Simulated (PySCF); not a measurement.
# acetone (C₃H₆O): electronic excitations and core binding energies

Aim: predict the electronic excitations and core binding energies of acetone (C₃H₆O) (`CC(C)=O`).

The runs use PySCF 2.14.0, with density-fitted response routines of our own; the level of theory stands in each step. All values are computed, except where a source is named. Atoms count from 0, in the outputs and in this text.

### Step 1. The starting structure

10 atoms, charge 0, multiplicity 1; geometry from: GFN2-xTB.

Bonds of the start (Å): C0–C1 1.51, C1–C2 1.51, C1–O3 1.20, C0–H4 1.09, C0–H5 1.09, C0–H6 1.09, C2–H7 1.09, C2–H8 1.09, C2–H9 1.09.

### Step 2. TDDFT and polarisability: wB97X-D/def2-SVPD

What the job is given:

```
{"job": {"kind": "uv", "xc": "wB97X-D", "basis": "def2-SVPD", "nstates": 8, "ntriplets": 3}, "charge": 0, "multiplicity": 1}
C      1.267722    -0.145643    -0.091814
C     -0.029607     0.607395    -0.254629
C     -1.249242    -0.147741     0.214341
O     -0.087688     1.714437    -0.723149
H      1.500491    -0.226196     0.968555
H      1.175003    -1.151502    -0.493920
H      2.075595     0.382175    -0.591293
H     -2.099307     0.524066     0.297956
H     -1.058860    -0.632590     1.168104
H     -1.485224    -0.919744    -0.516678
```

Method: TDDFT wB97X-D/def2-SVPD, vertical, gas phase, core orbitals frozen in the response.

**Question.** This job is followed by: delta-SCF UKS SCAN, pcX-2 on the ionised atom, pcseg-1 elsewhere, spin-free X2C. What will the session give for the following? lowest singlet (wB97X-D/def2-SVPD); brightest single state of those computed; lowest triplet; C1s binding energies, SCAN/pcX-2 (standing for 2 of 3 atoms); O1s binding energies, SCAN/pcX-2.

The runs gave:

| quantity | value |
| --- | --- |
| lowest singlet (wB97X-D/def2-SVPD) | 4.55 eV (273 nm), f = 0.000 |
| brightest single state of those computed | state 8, 9.21 eV, f = 0.049 |
| lowest triplet | 4.01 eV |
| C1s binding energies, SCAN/pcX-2 (standing for 2 of 3 atoms) | C0 291.07 eV |
| O1s binding energies, SCAN/pcX-2 | O3 537.75 eV |

**Reading.** The lowest computed singlet (4.55 eV, vertical) stands against 4.48 eV for the lowest singlet in the measured list; the two are paired by order alone, not by symmetry. The lowest computed triplet (4.01 eV, vertical) stands against 4.15 eV for the lowest triplet in the measured list; the two are paired by order alone, not by symmetry. The lowest singlet, at 4.55 eV, is HOMO→LUMO 0.98 and is dark; of the 8 states computed, the strongest absorption comes from state 8 at 9.21 eV (the last computed, so partners may be missing). The lowest triplet lies 0.54 eV below the lowest singlet (triplets in Tamm-Dancoff, singlets in full TDDFT). At SCAN/pcX-2, against 2 measured binding energies, the mean signed error is -0.07 eV.

**Sources of the measured values.**

From Loos, Lipparini, Boggio-Pasqua, Scemama, Jacquemin (2019), arXiv:1912.04173, literature columns, for the gas: excitation to 3A 2(n->pi*) 4.15 eV; excitation to 1A 2(n->pi*) 4.48 eV; excitation to 1B 2(n->3s) 6.36 eV; excitation to 1A 2(n->3p) 7.36 eV; excitation to 1A 1(n->3p) 7.41 eV; excitation to 1B 2(n->3p) 7.45 eV.

From CORE65 (Golze, Keller, Rinke, J. Phys. Chem. Lett. 2020, 11, 1840), as tabulated in Jana, Herbert, J. Chem. Phys. 2023, 158, 094111, SI, for the gas: O1s binding energy of O3 537.73 eV; C1s binding energy of C1 293.88 eV; C1s binding energy of C0 291.23 eV.

Timing: of two timed runs behind this (inputs of 10 atoms), the shorter took 7.5 s of wall time and the longer 9.9 s, on one thread (processor not recorded). Of these: TDDFT wB97X-D/def2-SVPD, 7.5 s.
